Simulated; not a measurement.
The cell is a 4-atom cell of ScCuO₂ started from a crystallographic database; cell and atoms were relaxed with r2SCAN. Space group R-3m (No. 166), trigonal; conventional cell a = 3.216 Å, c = 17.031 Å, 12.71 Å³ an atom. Sc is surrounded by 6 O at 2.12 Å; Cu is surrounded by 2 O at 1.82 Å; O is surrounded by 1 Cu at 1.82 Å and 3 Sc at 2.12 Å.

5 runs of the program on this cell differ in the functional (and in the settings that go with it). Levels are in eV from each run's valence top; v1 is the last filled band, c1 the first empty one.

Run A, mean stress -7.2 GPa (compression positive):

| point | v2 | v1 | c1 | c2 |
| --- | --- | --- | --- | --- |
| Γ | -0.90 | -0.90 | 2.56 | 3.40 |
| T | -0.20 | -0.20 | 3.37 | 3.37 |
| H₂ | -0.56 | -0.06 | 3.18 | 3.98 |
| L | -0.47 | 0.00 | 2.20 | 3.70 |

Run B, mean stress 0.0 GPa (compression positive):

| point | v2 | v1 | c1 | c2 |
| --- | --- | --- | --- | --- |
| Γ | -1.03 | -1.03 | 2.84 | 3.68 |
| T | -0.40 | -0.40 | 3.65 | 3.65 |
| H₂ | -0.72 | -0.03 | 3.44 | 4.28 |
| L | -0.65 | 0.00 | 2.47 | 3.98 |

Run C, mean stress +0.7 GPa (compression positive):

| point | v2 | v1 | c1 | c2 |
| --- | --- | --- | --- | --- |
| Γ | -1.74 | -1.74 | 4.84 | 5.87 |
| T | -0.85 | -0.85 | 5.84 | 5.84 |
| H₂ | -1.29 | -0.01 | 5.50 | 6.48 |
| L | -1.22 | -0.05 | 4.33 | 6.02 |

Run D, mean stress +8.8 GPa (compression positive):

| point | v2 | v1 | c1 | c2 |
| --- | --- | --- | --- | --- |
| Γ | -2.68 | -2.68 | 12.68 | 14.97 |
| T | -1.66 | -1.66 | 14.37 | 14.42 |
| H₂ | -2.50 | -0.01 | 13.72 | 14.34 |
| L | -2.44 | -0.19 | 11.98 | 14.40 |

Run E, mean stress -0.5 GPa (compression positive):

| point | v2 | v1 | c1 | c2 |
| --- | --- | --- | --- | --- |
| Γ | -1.35 | -1.35 | 3.72 | 4.62 |
| T | -0.63 | -0.63 | 4.59 | 4.59 |
| H₂ | -0.99 | -0.01 | 4.33 | 5.23 |
| L | -0.92 | -0.02 | 3.28 | 4.87 |

Question: Match the runs to LDA, r2SCAN, r2SCANh, PBE0, Hartree-Fock.

Answer: A is LDA, B is r2SCAN, C is PBE0, D is Hartree-Fock, E is r2SCANh. In order of the gap: LDA 2.20, r2SCAN 2.47, r2SCANh 3.28, PBE0 4.33, Hartree-Fock 11.98 eV. The stress vanishes for r2SCAN, which relaxed the cell.

The values are computed, spin-unpolarised, and not measurements.

The program warns that its thresholds are loose for a hybrid's stress.

Run times: 8 timed runs behind this (inputs of 4 atoms) took 3.9 s to 4.3 min of wall time each (median 16 s), on 2 threads (processor not recorded). For example: PBE band structure, 3.9 s; LDA single point, 4.1 s; r2SCAN single point, 8.8 s; r2SCAN relaxation, 20 s; PBE0 single point, 2.6 min; r2SCANh single point, 4.3 min. Launch command: `dft run input.yaml --threads 2 --pin off --max-ram 2211MiB --backend cpu --events-out ev --progress --plain --runs-dir out`. Each time covers all that its run computed. The program was a development build.
